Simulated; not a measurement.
Calculated field gradients at the nuclei for Al₆Ru

The cell is a Materials Project structure (computed, not necessarily an observed phase), taken as it stands.

Space group Cmcm (No. 63); a = 7.4595, b = 6.5203, c = 8.9130 Å.

| site | Wyckoff | site symmetry | x | y | z |
| --- | --- | --- | --- | --- | --- |
| Al1 | 8e | 2.. | 0.3190 | 0.0000 | 0.0000 |
| Al5 | 8f | m.. | 0.5000 | 0.6428 | 0.0984 |
| Al9 | 8g | ..m | 0.3191 | 0.2981 | 0.2500 |
| Ru | 4c | m2m | 0.5000 | 0.9650 | 0.2500 |

One atom of each set is listed; the run and its k-mesh use a cell of 14 atoms with edges of 4.95, 4.95, 8.91 Å.

All values are calculated (DFT, r2SCAN, plane waves and PAW, scalar-relativistic, 500 eV cutoff, Γ-centred 7×7×4 k-points, Fermi–Dirac smearing 0.05 eV), not measured.

Conventions: |V_zz| ≥ |V_yy| ≥ |V_xx|, η = (V_xx − V_yy)/V_zz, C_Q = eQV_zz/h.

27Al: I = 5/2, Q = 146.6 mb; 101Ru: I = 5/2, Q = 457.0 mb. Q values from Pyykkö, Mol. Phys. 116, 1328 (2018).

| site | atoms | first shell | V_zz (10²¹ V/m²) | η | C_Q (MHz) |
| --- | --- | --- | --- | --- | --- |
| Al1 | 4 | 2 Ru at 2.62 Å, 9 Al at 2.70–2.96 Å | 2.41 | 0.51 | 8.55 |
| Al5 | 4 | 1 Ru at 2.50 Å, 10 Al at 2.56–2.95 Å | -2.74 | 0.55 | -9.72 |
| Al9 | 4 | 2 Ru at 2.56–2.62 Å, 9 Al at 2.70–2.96 Å | -3.82 | 0.36 | -13.5 |
| Ru | 2 | 10 Al at 2.50–2.62 Å | 2.61 | 0.05 | 28.9 |

At Al5 V_zz points along its one bond to Ru (within 2°).

With no gap above 0.1 eV, as in a metal, the gradients can converge slowly in k. Without spin–orbit coupling (the program notes it for Ru) the gradients can shift by some per cent, and by up to a factor of two, as the program warns. With these PAW files V_zz is typically within 2 to 3 % of all-electron values, but misses above 10 % occur on Al, Ru.

A run of the calculation behind this (14 atoms in its input) took 36 s of wall time on one thread of Intel Xeon 6975P-C (Granite Rapids), with a peak memory of 1.2 GiB. Launch command: `dft run input.yaml --threads 1 --pin off --max-ram 2560MiB --backend cpu --events-out ev --progress --plain --runs-dir out`. The host was shared with other jobs. The program was a development build.
